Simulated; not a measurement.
**Ta2C: element swaps in one structure**

The structure type of Ta2C is kept and its elements are changed: Ta → Nb; Ta → Mo. Wanted are volume, gap and formation energy of each.

Method: DFT r2SCAN, scalar-relativistic, plane waves, PAW.

2 further runs of the same task are left out: 2 set aside as unsound or not needed.

### 1 The structure to begin with

Symmetry: P-3m1, No. 164, trigonal system. Conventional cell: a = 3.110 Å, b = 3.110 Å, c = 4.942 Å, α = 90.00°, β = 90.00°, γ = 120.00°. Around Ta (site symmetry 3m) lie 3 C at 2.19 Å. C (site symmetry -3m) has 6 Ta at 2.19 Å as nearest neighbours.

Coordinates:

```
CELL_PARAMETERS angstrom
3.11016 0.00000 0.00000
-1.55508 2.69348 0.00000
0.00000 0.00000 4.94230
ATOMIC_POSITIONS crystal
Ta 0.33333 0.66667 0.25356
Ta 0.66667 0.33333 0.74644
C 0.00000 0.00000 0.00000
```

It is the result of an earlier relaxation at this level (volume 13.80 Å³/atom; gap on the mesh: none (metal)).

### 2 Swap Ta → Nb

The start of Nb2C: fractional positions of relaxed Ta2C, cell scaled by 0.980, a guess from tabulated radii.

### 3 Quick check of gap, pressure and forces (Nb2C)

The input, input.yaml:

```yaml
crystal:
  lattice:
    - [3.049204632, 0.0, 0.0]
    - [-1.524602316, 2.6406886726, 0.0]
    - [0.0, 0.0, 4.8454289334]
  atoms:
    - { symbol: Nb, position: [0.3333333333, 0.6666666667, 0.2535635793] }
    - { symbol: Nb, position: [0.6666666667, 0.3333333333, 0.7464364207] }
    - { symbol: C, position: [0.0, 0.0, 0.0] }
basis:
  ecutwfc: 500
kpoints:
  mp_grid: { grid: [6, 6, 4] }
hamiltonian:
  xc: r2scan
scf:
  occupations: { method: gaussian, width: 0.1 }
output:
  forces: true
  stress: true
  eigenvalues: true
```

On the command line:

```
$ dft run input.yaml --threads 1 --pin off --max-ram 2560MiB --backend cpu --events-out ev --progress --plain --runs-dir out
```

The log of the run, cut to the lines that bear on the results:

```text
[...]
SCF converged after 7 iterations
Free energy (F): -9380.473119 eV
[...]
E sigma→0 (E₀):  -9380.471607 eV
Entropy (-TS):   -0.003024 eV (-1.008 meV/atom)
Fermi energy:    18.828214 eV
[...]
--- Forces (eV/Å), atoms counted from 1 ---
  atom   1  Nb    -0.00000000     0.00000000     0.47511985
  atom   2  Nb    -0.00000000    -0.00000000    -0.47511985
  atom   3  C      0.00000000     0.00000000     0.00000000
[...]
--- Stress (GPa, compression-positive) ---
       22.458914       0.000000       0.000000
       -0.000000      22.458914       0.000000
        0.000000       0.000000      23.838792
  P = ⅓ Tr σ = 22.9189 GPa (229.189 kbar)
--- Band table (eV; the first three rows and the last of 24) ---
  k-point 0: bands = ["-37.8890", "-37.6726", "-13.9263", "-12.8291", "-12.8291", "-12.6742", "-12.6742", "-12.5899", "6.0357", "12.3361", "14.9601", "14.9601", "16.6862", "18.6594", "19.1322", "19.1322", "19.7463", "19.7463", "20.9930"]
[...]
```

Wall time 3.4 s (1 thread of Arm Neoverse V1, shared host); peak memory 0.38 GiB.

Read-out: pressure 22.9 GPa, largest force 0.48 eV/Å, gap on this mesh none (metal). Stress or forces are large, so a loose relaxation on a coarse mesh comes first.

### 4 Rough relaxation on the coarse mesh (Nb2C)

input.yaml: that of step 3 with these lines changed.

```diff
@@ -21 +21,6 @@
   eigenvalues: true
+relax:
+  adjacent_minimum: "off"
+  f_tol: 0.05
+  max_steps: 60
+  cell: { stress_tol: 0.5 }
```

On the command line:

```
$ dft run input.yaml --threads 1 --pin off --max-ram 2560MiB --backend cpu --events-out ev --progress --plain --runs-dir out
```

The log of the run:

```text
Warning: RAYON_NUM_THREADS=1 ignored (pool sized by the plan → 1); use --threads N
Engine: dft, aarch64-unknown-linux-gnu
Pseudopotentials: kind: paw
Pseudopotential: Nb, paw, valence charge 13, recommended cutoff 500 eV (meta_gga), Nb.paw
Pseudopotential: C, paw, valence charge 4, recommended cutoff 500 eV (meta_gga), C.paw
Functional definition: r2SCAN
  parameter k0 = 0.174
  parameter k1 = 0.065
  parameter a1 = 4.9479
  exchange = r2scan_x(k0 = k0, k1 = k1, a1 = a1)
  correlation = r2scan_c
Crystal: 3 atoms, lattice volume = 39.015 Å³
Basis set: ecut = 500 eV, 989 PW (Γ), exchange–correlation on 96×96×144 points (64 copies of the dense FFT grid, shifted against one another)
Bands: 19, of which v1, the nominal top of the filled ones, is band 15 counted from 1 (14 counted from 0)
Symmetry: 12 space group operations
Space group: P-3m1 (ITA 164), of the structure as read, at distance tolerance 3.4e-5 Å
k-points: 24 of 144
Non-local potential: Nb, projectors of the file, l = 0: 3, l = 1: 2, l = 2: 2, l = 3: 1
Non-local potential: C, projectors of the file, l = 0: 2, l = 1: 2, l = 2: 1
PAW form: soft (Blöchl's): semilocal exchange-correlation on the pseudo side does not see the compensation charge
PAW frozen core: Nb, regenerated for the run's functional (the file was generated under x = pbe(κ = 0.804, μ = 0.2195149727645171), c = pbe(β = 0.06672455060314922))
PAW frozen core: C, regenerated for the run's functional (the file was generated under x = pbe(κ = 0.804, μ = 0.2195149727645171), c = pbe(β = 0.06672455060314922))
PAW one-centre angular grid: Nb, 590 points (default); XC on 160 Gauss nodes
PAW one-centre angular grid: C, 302 points (default); XC on 239 of its mesh's 2573 points in the sphere
Initial density: superposition of atomic densities (neutral atoms: chi_scale 0, normalization atom), corrected by the library's trained network
Initial wavefunctions: pseudopotential atomic-orbital guess
Functional: x = r2scan, c = r2scan; τ floored in thin density (d = 2e-4 eV/Å³)
SCF iter   1: F=—  HF=-9380.458821 eV  |F-HF|=—  |Δ(HF+E_count)|=         —  Δρ=1.36e-2  dr2=7.18e-2  dr2_τ=2.01e-1  ethr=1.77e-3  ⟨swp⟩=5.2  Hψ=2191  notcnv=0
preconditioner: auto → none  [insulator: Δε(μ)=0.195 eV  Ē_g=7.108 eV  σ=0.100 eV  W_gap=0.67  n_scr=10 (ndim 8)  ℏωp=22.2 eV  f_vac=0.000  D(μ)=0.58/eV (n_scr^D=2)  ε∞_Penn≈10.8]
SCF iter   2: F=—  HF=-9380.471994 eV  |F-HF|=—  |Δ(HF+E_count)|=   1.32e-2  Δρ=5.65e-3  dr2=6.53e-3  dr2_τ=3.59e-3  ethr=2.39e-4  ⟨swp⟩=2.4  Hψ=1016  notcnv=0
SCF iter   3: F=—  HF=-9380.472998 eV  |F-HF|=—  |Δ(HF+E_count)|=   1.00e-3  Δρ=3.01e-3  dr2=3.21e-3  dr2_τ=3.31e-4  ethr=2.18e-5  ⟨swp⟩=2.0  Hψ=623  notcnv=0
SCF iter   4: F=—  HF=-9380.473088 eV  |F-HF|=—  |Δ(HF+E_count)|=   8.97e-5  Δρ=1.58e-3  dr2=9.41e-4  dr2_τ=8.18e-5  ethr=1.07e-5  ⟨swp⟩=2.0  Hψ=633  notcnv=0
SCF iter   5: F=—  HF=-9380.473096 eV  |F-HF|=—  |Δ(HF+E_count)|=   8.33e-6  Δρ=4.80e-4  dr2=3.67e-5  dr2_τ=4.67e-6  ethr=3.14e-6  ⟨swp⟩=2.0  Hψ=610  notcnv=0
SCF iter   6: F=—  HF=-9380.473118 eV  |F-HF|=—  |Δ(HF+E_count)|=   2.18e-5  Δρ=9.22e-5  dr2=1.14e-6  dr2_τ=1.96e-7  ethr=1.22e-7  ⟨swp⟩=2.4  Hψ=723  notcnv=0
SCF iter   7: F=-9380.473119 eV  HF=-9380.473119 eV  |F-HF|=2.78e-8  |Δ(HF+E_count)|=   1.40e-6  Δρ=1.07e-5  dr2=1.63e-8  dr2_τ=4.87e-9  ethr=3.33e-10  ⟨swp⟩=3.5  Hψ=2062  notcnv=0
SCF 1 converged in 7 iterations: F = -9380.473119 eV  dr2 = 1.63e-8
relax step   1: F+E_penalty+E_count = -9380.47311935 eV  Δ(F+E_penalty+E_count) = +0.000e0 eV  max|allowed force component| = 4.751e-1 eV/Å  Δτ_max = 0.0000 Å  P = +22.919 GPa  Ω = 39.015 Å³  (7 SCF iters, dr2 threshold 1.00e-7 eV, accepted)
Crystal: 3 atoms, lattice volume = 44.103 Å³
Basis set: ecut = 500 eV, 1099 PW (Γ), exchange–correlation on 96×96×144 points (64 copies of the dense FFT grid, shifted against one another)
Initial density: handed on by an earlier stage of this run
Initial wavefunctions: those handed on with the density
iter 1 solved again at ethr=1.74e-4 eV; its pass at ethr=3.10e-3 eV (dr2=5.23e-2 eV) is discarded
SCF iter   1: F=—  HF=-9379.770753 eV  |F-HF|=—  |Δ(HF+E_count)|=         —  Δρ=1.08e-2  dr2=5.23e-2  dr2_τ=1.12e0  ethr=1.74e-4  ⟨swp⟩=1.1  Hψ=2904  notcnv=0
preconditioner: auto → none  [insulator: Δε(μ)=0.113 eV  Ē_g=6.399 eV  σ=0.100 eV  W_gap=0.51  n_scr=10 (ndim 8)  ℏωp=20.9 eV  f_vac=0.000  D(μ)=1.17/eV (n_scr^D=2)  ε∞_Penn≈11.7]
SCF iter   2: F=—  HF=-9380.586016 eV  |F-HF|=—  |Δ(HF+E_count)|=   8.15e-1  Δρ=6.93e-3  dr2=2.11e-2  dr2_τ=2.95e-3  ethr=1.74e-4  ⟨swp⟩=2.0  Hψ=912  notcnv=0
SCF iter   3: F=—  HF=-9380.585628 eV  |F-HF|=—  |Δ(HF+E_count)|=   3.88e-4  Δρ=3.84e-3  dr2=6.44e-3  dr2_τ=9.90e-4  ethr=7.04e-5  ⟨swp⟩=2.1  Hψ=677  notcnv=0
SCF iter   4: F=—  HF=-9380.586826 eV  |F-HF|=—  |Δ(HF+E_count)|=   1.20e-3  Δρ=2.17e-3  dr2=2.19e-3  dr2_τ=3.31e-4  ethr=2.15e-5  ⟨swp⟩=2.0  Hψ=676  notcnv=0
SCF iter   5: F=—  HF=-9380.587046 eV  |F-HF|=—  |Δ(HF+E_count)|=   2.21e-4  Δρ=9.75e-4  dr2=3.00e-4  dr2_τ=3.80e-5  ethr=7.29e-6  ⟨swp⟩=1.7  Hψ=597  notcnv=0
SCF iter   6: F=—  HF=-9380.587205 eV  |F-HF|=—  |Δ(HF+E_count)|=   1.59e-4  Δρ=3.52e-4  dr2=3.48e-5  dr2_τ=4.92e-6  ethr=1.00e-6  ⟨swp⟩=2.5  Hψ=750  notcnv=0
SCF iter   7: F=—  HF=-9380.587228 eV  |F-HF|=—  |Δ(HF+E_count)|=   2.25e-5  Δρ=7.45e-5  dr2=2.38e-6  dr2_τ=2.19e-7  ethr=1.16e-7  ⟨swp⟩=2.3  Hψ=727  notcnv=0
SCF iter   8: F=—  HF=-9380.587229 eV  |F-HF|=—  |Δ(HF+E_count)|=   1.13e-6  Δρ=2.44e-5  dr2=4.68e-7  dr2_τ=2.00e-8  ethr=7.92e-9  ⟨swp⟩=2.0  Hψ=762  notcnv=0
SCF iter   9: F=-9380.587229 eV  HF=-9380.587229 eV  |F-HF|=7.95e-9  |Δ(HF+E_count)|=   5.53e-8  Δρ=4.12e-6  dr2=1.27e-8  dr2_τ=4.28e-10  ethr=1.00e-9  ⟨swp⟩=5.0  Hψ=1850  notcnv=0
SCF 2 converged in 9 iterations: F = -9380.587229 eV  dr2 = 1.27e-8
relax step   2: F+E_penalty+E_count = -9380.58722863 eV  Δ(F+E_penalty+E_count) = -1.141e-1 eV  max|allowed force component| = 9.467e-1 eV/Å  Δτ_max = 0.0590 Å  P = -6.279 GPa  Ω = 44.103 Å³  energy of the carried Pulay correction = -2.879e-3 eV  (9 SCF iters, dr2 threshold 3.00e-7 eV, accepted)
Crystal: 3 atoms, lattice volume = 42.448 Å³
Basis set: ecut = 500 eV, 1087 PW (Γ), exchange–correlation on 96×96×144 points (64 copies of the dense FFT grid, shifted against one another)
iter 1 solved again at ethr=1.26e-5 eV; its pass at ethr=3.10e-3 eV (dr2=3.78e-3 eV) is discarded
SCF iter   1: F=—  HF=-9380.510945 eV  |F-HF|=—  |Δ(HF+E_count)|=         —  Δρ=3.85e-3  dr2=3.81e-3  dr2_τ=2.38e-1  ethr=1.26e-5  ⟨swp⟩=1.4  Hψ=2941  notcnv=0
preconditioner: auto → none  [insulator: Δε(μ)=0.197 eV  Ē_g=6.638 eV  σ=0.100 eV  W_gap=0.59  n_scr=10 (ndim 8)  ℏωp=21.3 eV  f_vac=0.000  D(μ)=0.52/eV (n_scr^D=2)  ε∞_Penn≈11.3]
SCF iter   2: F=—  HF=-9380.672831 eV  |F-HF|=—  |Δ(HF+E_count)|=   1.62e-1  Δρ=2.50e-3  dr2=1.06e-3  dr2_τ=1.53e-4  ethr=1.26e-5  ⟨swp⟩=2.0  Hψ=912  notcnv=0
SCF iter   3: F=—  HF=-9380.674184 eV  |F-HF|=—  |Δ(HF+E_count)|=   1.35e-3  Δρ=5.72e-4  dr2=2.58e-4  dr2_τ=2.88e-5  ethr=3.54e-6  ⟨swp⟩=2.0  Hψ=755  notcnv=0
SCF iter   4: F=—  HF=-9380.674256 eV  |F-HF|=—  |Δ(HF+E_count)|=   7.22e-5  Δρ=6.03e-4  dr2=4.42e-4  dr2_τ=2.24e-5  ethr=8.60e-7  ⟨swp⟩=2.0  Hψ=749  notcnv=0
SCF iter   5: F=—  HF=-9380.674170 eV  |F-HF|=—  |Δ(HF+E_count)|=   8.67e-5  Δρ=1.33e-4  dr2=2.32e-5  dr2_τ=4.21e-7  ethr=8.60e-7  ⟨swp⟩=2.0  Hψ=624  notcnv=0
SCF iter   6: F=—  HF=-9380.674166 eV  |F-HF|=—  |Δ(HF+E_count)|=   4.10e-6  Δρ=3.22e-5  dr2=5.08e-7  dr2_τ=4.92e-8  ethr=7.72e-8  ⟨swp⟩=2.0  Hψ=604  notcnv=0
SCF iter   7: F=-9380.674166 eV  HF=-9380.674166 eV  |F-HF|=1.83e-8  |Δ(HF+E_count)|=   4.89e-8  Δρ=1.18e-5  dr2=3.06e-8  dr2_τ=2.16e-9  ethr=1.00e-9  ⟨swp⟩=5.5  Hψ=1952  notcnv=0
SCF 3 converged in 7 iterations: F = -9380.674166 eV  dr2 = 3.06e-8
relax step   3: F+E_penalty+E_count = -9380.67416569 eV  Δ(F+E_penalty+E_count) = -8.694e-2 eV  max|allowed force component| = 4.911e-1 eV/Å  Δτ_max = 0.0334 Å  P = +0.029 GPa  Ω = 42.448 Å³  energy of the carried Pulay correction = -1.982e-3 eV  (7 SCF iters, dr2 threshold 3.00e-7 eV, accepted)
Crystal: 3 atoms, lattice volume = 42.300 Å³
iter 1 solved again at ethr=2.62e-5 eV; its pass at ethr=3.10e-3 eV (dr2=7.86e-3 eV) is discarded
SCF iter   1: F=—  HF=-9380.646581 eV  |F-HF|=—  |Δ(HF+E_count)|=         —  Δρ=2.90e-3  dr2=7.38e-3  dr2_τ=6.76e-2  ethr=2.62e-5  ⟨swp⟩=2.1  Hψ=2786  notcnv=0
preconditioner: auto → none  [insulator: Δε(μ)=0.235 eV  Ē_g=6.596 eV  σ=0.100 eV  W_gap=0.56  n_scr=10 (ndim 8)  ℏωp=21.4 eV  f_vac=0.000  D(μ)=0.44/eV (n_scr^D=2)  ε∞_Penn≈11.5]
SCF iter   2: F=—  HF=-9380.684108 eV  |F-HF|=—  |Δ(HF+E_count)|=   3.75e-2  Δρ=2.63e-3  dr2=7.75e-3  dr2_τ=4.67e-4  ethr=2.46e-5  ⟨swp⟩=2.0  Hψ=840  notcnv=0
SCF iter   3: F=—  HF=-9380.682528 eV  |F-HF|=—  |Δ(HF+E_count)|=   1.58e-3  Δρ=1.17e-3  dr2=2.38e-4  dr2_τ=4.47e-5  ethr=2.46e-5  ⟨swp⟩=2.0  Hψ=623  notcnv=0
SCF iter   4: F=—  HF=-9380.682740 eV  |F-HF|=—  |Δ(HF+E_count)|=   2.12e-4  Δρ=3.47e-4  dr2=5.06e-5  dr2_τ=1.17e-5  ethr=7.92e-7  ⟨swp⟩=2.0  Hψ=761  notcnv=0
SCF iter   5: F=—  HF=-9380.682732 eV  |F-HF|=—  |Δ(HF+E_count)|=   7.12e-6  Δρ=7.30e-5  dr2=1.55e-6  dr2_τ=7.83e-7  ethr=1.69e-7  ⟨swp⟩=2.0  Hψ=625  notcnv=0
SCF iter   6: F=-9380.682733 eV  HF=-9380.682733 eV  |F-HF|=3.37e-8  |Δ(HF+E_count)|=   5.78e-7  Δρ=2.68e-5  dr2=2.80e-7  dr2_τ=3.16e-8  ethr=1.00e-9  ⟨swp⟩=5.5  Hψ=2132  notcnv=0
SCF 4 converged in 6 iterations: F = -9380.682733 eV  dr2 = 2.80e-7
relax step   4: F+E_penalty+E_count = -9380.68273304 eV  Δ(F+E_penalty+E_count) = -8.567e-3 eV  max|allowed force component| = 8.101e-2 eV/Å  Δτ_max = 0.0192 Å  P = -0.553 GPa  Ω = 42.300 Å³  energy of the carried Pulay correction = -1.900e-3 eV  (6 SCF iters, dr2 threshold 3.00e-7 eV, accepted)
Crystal: 3 atoms, lattice volume = 42.230 Å³
iter 1 solved again at ethr=1.06e-6 eV; its pass at ethr=3.10e-3 eV (dr2=3.17e-4 eV) is discarded
SCF iter   1: F=—  HF=-9380.682703 eV  |F-HF|=—  |Δ(HF+E_count)|=         —  Δρ=5.79e-4  dr2=2.93e-4  dr2_τ=9.56e-4  ethr=1.06e-6  ⟨swp⟩=2.0  Hψ=2783  notcnv=0
preconditioner: auto → none  [insulator: Δε(μ)=0.212 eV  Ē_g=6.632 eV  σ=0.100 eV  W_gap=0.58  n_scr=10 (ndim 8)  ℏωp=21.4 eV  f_vac=0.000  D(μ)=0.47/eV (n_scr^D=2)  ε∞_Penn≈11.4]
SCF iter   2: F=—  HF=-9380.683429 eV  |F-HF|=—  |Δ(HF+E_count)|=   7.26e-4  Δρ=4.85e-4  dr2=2.71e-4  dr2_τ=2.10e-5  ethr=9.78e-7  ⟨swp⟩=2.1  Hψ=784  notcnv=0
SCF iter   3: F=—  HF=-9380.683373 eV  |F-HF|=—  |Δ(HF+E_count)|=   5.57e-5  Δρ=1.64e-4  dr2=6.28e-6  dr2_τ=7.95e-7  ethr=9.04e-7  ⟨swp⟩=2.0  Hψ=623  notcnv=0
SCF iter   4: F=—  HF=-9380.683375 eV  |F-HF|=—  |Δ(HF+E_count)|=   2.27e-6  Δρ=6.65e-5  dr2=7.15e-7  dr2_τ=3.08e-7  ethr=2.09e-8  ⟨swp⟩=2.2  Hψ=655  notcnv=0
SCF iter   5: F=-9380.683376 eV  HF=-9380.683376 eV  |F-HF|=4.84e-8  |Δ(HF+E_count)|=   5.84e-7  Δρ=2.20e-5  dr2=8.64e-8  dr2_τ=1.96e-8  ethr=1.00e-9  ⟨swp⟩=5.5  Hψ=1998  notcnv=0
SCF 5 converged in 5 iterations: F = -9380.683376 eV  dr2 = 8.64e-8
relax step   5: F+E_penalty+E_count = -9380.68337602 eV  Δ(F+E_penalty+E_count) = -6.430e-4 eV  max|allowed force component| = 7.256e-3 eV/Å  Δτ_max = 0.0017 Å  P = +0.011 GPa  Ω = 42.230 Å³  energy of the carried Pulay correction = -1.861e-3 eV  (5 SCF iters, dr2 threshold 3.00e-7 eV, accepted)
Basis set: ecut = 500 eV, 1087 PW (Γ), exchange–correlation on 96×96×160 points (64 copies of the dense FFT grid, shifted against one another)
Initial wavefunctions: pseudopotential atomic-orbital guess (no wavefunctions were taken with the density)
iter 1 solved again at ethr=1.21e-7 eV; its pass at ethr=3.10e-3 eV (dr2=3.64e-5 eV) is discarded
SCF iter   1: F=—  HF=-9380.685298 eV  |F-HF|=—  |Δ(HF+E_count)|=         —  Δρ=2.63e-4  dr2=3.42e-6  dr2_τ=3.29e-5  ethr=1.21e-7  ⟨swp⟩=3.2  Hψ=3180  notcnv=0
preconditioner: auto → none  [insulator: Δε(μ)=0.214 eV  Ē_g=6.628 eV  σ=0.100 eV  W_gap=0.59  n_scr=10 (ndim 8)  ℏωp=21.4 eV  f_vac=0.000  D(μ)=0.47/eV (n_scr^D=2)  ε∞_Penn≈11.4]
SCF iter   2: F=—  HF=-9380.685306 eV  |F-HF|=—  |Δ(HF+E_count)|=   8.02e-6  Δρ=1.31e-4  dr2=8.89e-7  dr2_τ=1.09e-6  ethr=1.14e-8  ⟨swp⟩=2.7  Hψ=810  notcnv=0
SCF iter   3: F=—  HF=-9380.685306 eV  |F-HF|=—  |Δ(HF+E_count)|=   1.22e-7  Δρ=3.69e-5  dr2=1.63e-6  dr2_τ=6.93e-8  ethr=2.96e-9  ⟨swp⟩=2.1  Hψ=729  notcnv=0
SCF iter   4: F=—  HF=-9380.685306 eV  |F-HF|=—  |Δ(HF+E_count)|=   3.36e-7  Δρ=6.31e-6  dr2=3.80e-9  dr2_τ=2.92e-9  ethr=2.96e-9  ⟨swp⟩=2.0  Hψ=628  notcnv=0
SCF iter   5: F=-9380.685306 eV  HF=-9380.685306 eV  |F-HF|=5.13e-10  |Δ(HF+E_count)|=   6.34e-9  Δρ=2.24e-6  dr2=6.30e-10  dr2_τ=3.65e-10  ethr=1.00e-11  ⟨swp⟩=4.3  Hψ=1571  notcnv=0
SCF 6 converged in 5 iterations: F = -9380.685306 eV  dr2 = 6.30e-10
relax step   6: F+E_penalty+E_count = -9380.68530597 eV  Δ(F+E_penalty+E_count) = -1.930e-3 eV  max|allowed force component| = 7.643e-3 eV/Å  Δτ_max = 0.0000 Å  P = +0.018 GPa  Ω = 42.230 Å³  stress off target by 2.29e-1 GPa  SCF on the basis re-selected at this cell (its energy is not comparable with the rows above)  (5 SCF iters)
basis re-selected at this cell: Δ(F+E_penalty+E_count) = -1.930e-3 eV, ΔP = +0.007 GPa vs the last step (what re-selecting the basis moved, of the pressure what is left beyond the Pulay correction that the steps carried, after the strain that the cell walked since its last selection, with what the two solves' SCF thresholds leave and, on support functions, any second-order correction that the steps lacked; it is no measure of the basis error at this ecutwfc). The dense FFT grid was sized anew with the basis: this SCF ran on 24×24×40 points, the steps before it on 24×24×36, so part of this shift can come from that change (see relax.cell in the input reference). This SCF's stress stands 2.29e-1 GPa from its target on what of the cell is left free (relax.cell.stress_tol is 5.00e-1 GPa) and its largest allowed force component is 7.64e-3 eV/Å (relax.f_tol is 5.00e-2 eV/Å): within both
SCF converged after 5 iterations
Free energy (F): -9380.685306 eV
Harris-Foulkes:  -9380.685306 eV  (|F-HF|=5.13e-10)
Internal energy: -9380.682949 eV  (E = F + TS)
E sigma→0 (E₀):  -9380.684128 eV
Entropy (-TS):   -0.002357 eV (-0.786 meV/atom)
Fermi energy:    17.186412 eV
--- Per-component energies (eV) ---
  E_band       = -156.881310
  E_kinetic    = 874.991028
  E_local      = -1497.313007  (includes V_loc(G=0)·N_el)
  E_nonlocal   = 260.833058
  E_hartree    = 465.847062
  E_xc         = -387.816482
  E_vxc        = -539.585221  (∫ρ·V_xc dr)
  E_paw        = -6279.340465  (= ΣΔE_a)
  E_vpaw       = -220.259171  (= ΣTr[D̂ρ^β])
  E_aug_tail   = 0.000010  (compensation charges beyond the density's cutoff)
  E_vtau       = 32.757906  (kinetic-family band-sum trace: ∫τ·v_τ [+ j·A + Jᵃ·Aᵃ] dr)
  E_ewald      = -2817.474519
  E_core_change = -0.409635  (= ΣΔE_core)
  E_smearing   = -0.002357  (= −TS)
  E_closure    = 0.000000  (closes the sum)
  Σ components = -9380.685306   (vs F -9380.685306, Δ=0.00e0)
--- Forces (eV/Å), atoms counted from 1 ---
  atom   1  Nb     0.00000000     0.00000000    -0.00764320
  atom   2  Nb     0.00000000    -0.00000000     0.00764320
  atom   3  C      0.00000000    -0.00000000     0.00000000
  max |Σ_I F_I| component: 1.05e-30 eV/Å
--- Stress (GPa, compression-positive) ---
       -0.087830       0.000000      -0.000000
        0.000000      -0.087830       0.000000
       -0.000000       0.000000       0.228795
  P = ⅓ Tr σ = 0.0177 GPa (0.177 kbar)
--- Band table (eV; the first three rows and the last of 24) ---
  k-point 0: bands = ["-39.6734", "-39.5197", "-15.5072", "-14.6846", "-14.6846", "-14.5632", "-14.5632", "-14.4824", "4.6300", "11.0917", "13.5882", "13.5882", "14.8902", "17.0932", "17.5150", "17.5150", "18.0568", "18.0568", "19.2540"]
  k-point 1: bands = ["-39.6512", "-39.5425", "-15.3667", "-14.6673", "-14.6673", "-14.6401", "-14.5807", "-14.5807", "4.7981", "10.8732", "13.4576", "13.4576", "15.0917", "16.5741", "17.1705", "17.1705", "18.5930", "18.5930", "19.8577"]
  k-point 2: bands = ["-39.5979", "-39.5963", "-15.0573", "-14.9665", "-14.6319", "-14.6319", "-14.6162", "-14.6162", "4.9786", "10.6342", "13.3432", "13.3432", "15.5517", "15.9255", "16.8834", "16.8834", "19.5670", "19.5670", "20.1294"]
  k-point 23: bands = ["-39.5028", "-39.5028", "-15.2816", "-15.2816", "-15.1572", "-15.0951", "-14.6499", "-14.6499", "5.8021", "11.9541", "11.9541", "13.2112", "15.6651", "16.1843", "16.1843", "18.3223", "19.3314", "19.3314", "21.8022"]
--- Relaxed structure (5 steps of the walk, 5 accepted, 1 SCFs on fresh bases) ---
  F+E_penalty+E_count = -9380.68530597 eV   max|allowed force component| = 7.643e-3 eV/Å   (the final SCF, on the basis selected at the relaxed cell)
  cell:  # Å, volume = 42.2300 Å³
    - [3.1300878327445787, 5.77156779219694e-35, -2.308627116878776e-34]
    - [-1.5650439163722893, 2.710735579233382, 1.0651129781081958e-33]
    - [-3.6685922982227753e-34, 1.7425813416558183e-33, 4.977115436786376]
  atoms:
    - { symbol: Nb, position: [0.3333333333333333, 0.6666666666666666, 0.25190564013774647] }
    - { symbol: Nb, position: [0.6666666666666665, 0.3333333333333333, 0.7480943598622536] }
    - { symbol: C, position: [1.9333165686108902e-35, -9.116608312979614e-35, 0.0] }
```

Run time: 21 s. Hardware: 1 thread of Arm Neoverse V1, shared host; peak memory 0.41 GiB.

Relaxation path:

| step | energy from step 1 (eV/cell) | largest force component (eV/Å) | pressure (GPa) | volume (Å³) |
| --- | --- | --- | --- | --- |
| 1 | 0.0000 | 0.4751 | 22.92 | 39.02 |
| 2 | -0.1141 | 0.9467 | -6.28 | 44.10 |
| 3 | -0.2010 | 0.4911 | 0.03 | 42.45 |
| 4 | -0.2096 | 0.0810 | -0.55 | 42.30 |
| 5 | -0.2103 | 0.0073 | 0.01 | 42.23 |
| 6 | -0.2122 | 0.0076 | 0.02 | 42.23 |

Step 1 is the start. Step 6 repeats the geometry before it on a plane-wave basis chosen anew for that cell, so its energy need not be comparable with the rows above.

|  | before | after | change |
| --- | --- | --- | --- |
| a (Å) | 3.049 | 3.130 | +2.7 % |
| b (Å) | 3.049 | 3.130 | +2.7 % |
| c (Å) | 4.845 | 4.977 | +2.7 % |
| volume (Å³/atom) | 13.01 | 14.08 | +8.2 % |
| shortest distance (Å) | 2.147 | 2.199 | +2.5 % |
| space group (0.01 Å) | P-3m1 | P-3m1 | same |

Forces and stress were held to the start's 12 operations: a distortion of lower symmetry was not tested.

[end of part 1 of 4]
